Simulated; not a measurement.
Runs of the program on BiAu. It takes space group C2/m (No. 12, monoclinic). Conventional cell: a = 4.446 Å, b = 4.402 Å, c = 5.706 Å, α = 90.00°, β = 91.66°, γ = 90.00°. Bi (site symmetry 2/m) is surrounded by 2 Au at 2.85 Å and 4 Bi at 3.13 Å. Au (site symmetry 2/m) has 2 Bi at 2.85 Å and 4 Au at 3.13 Å as nearest neighbours. The cell comes from a database or a generator and needn't be the stable form of this composition.

| level | pressure (GPa) |
| --- | --- |
| revPBE | 1.6 |
| RPBE | (b) |
| PBEsol | -3.6 |
| LDA | -5.6 |
| BLYP | (a) |

Alike in all rows: task band structure; potentials or basis all-electron LAPW, scalar-relativistic; no spin polarisation; cell as given; k mesh 9 × 9 × 5; cutoff (eV) 255; smearing fermi-dirac 0.05 eV; basis error allowed 0.001 eV/atom.

Fill in the values left out.

(a) 4.7; (b) 2.2.

Runs at the PBE level aren't shown here.

Timing: 5 timed runs behind this (inputs of 2 atoms) took 71 to 73 s of wall time each (median 71 s), on one thread of Arm Neoverse V1. The hosts were shared with other jobs. The program was a development build.
